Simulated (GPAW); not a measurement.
Crystal: BAs.

```xyz
2
Lattice="0.0000 2.3885 2.3885 2.3885 0.0000 2.3885 2.3885 2.3885 0.0000" Properties=species:S:1:pos:R:3 pbc="T T T"
As    3.5827    3.5827    3.5827
B     0.0000    0.0000    0.0000
```

```yaml
Program: GPAW 26.7.0
Task: relaxation of cell and atoms
Functional: RPBE
Dispersion: D3(BJ)
Potentials_or_basis: the program's PAW data sets (release 1.2.1) made for this functional
Cutoff: 800 eV
Basis: pw
k_mesh: 10 × 10 × 10
Occupations: fermi-dirac, width 0.05 eV
Spin: no spin polarisation
```

At the start: pressure -12.7 GPa; volume 13.63 Å³/atom.

Q: How do energy, volume and symmetry change on relaxing?

A: Over 4 steps the energy falls by 53.1 meV/atom and the volume is 12.39 Å³/atom (-9.1 %); space group F-43m (No. 216, to 0.05 Å).

The path:
```tsv
step	energy change (eV)	largest force (eV/Å)	pressure (GPa)	volume (Å³)
1	0.0000	0.0000	-12.73	27.25
2	-0.0443	0.0000	-10.16	26.63
3	-0.1049	0.0000	1.53	24.53
4	-0.1061	0.0000	-0.13	24.78
```

Final structure:
```
As B
1.0
     0.00000    2.31390    2.31390
     2.31390    0.00000    2.31390
     2.31390    2.31390    0.00000
As B
1 1
Direct
  0.75000 0.75000 0.75000
  0.00000 0.00000 0.00000
```

Caveat: the real-space grid changes only in steps as the cell moves.

Timing: the RPBE+D3(BJ) cell relaxation behind this (2 atoms in its input) took 28 s (wall time) on one thread of Intel Xeon 6975P-C (Granite Rapids). The host was shared, so the time is rough.
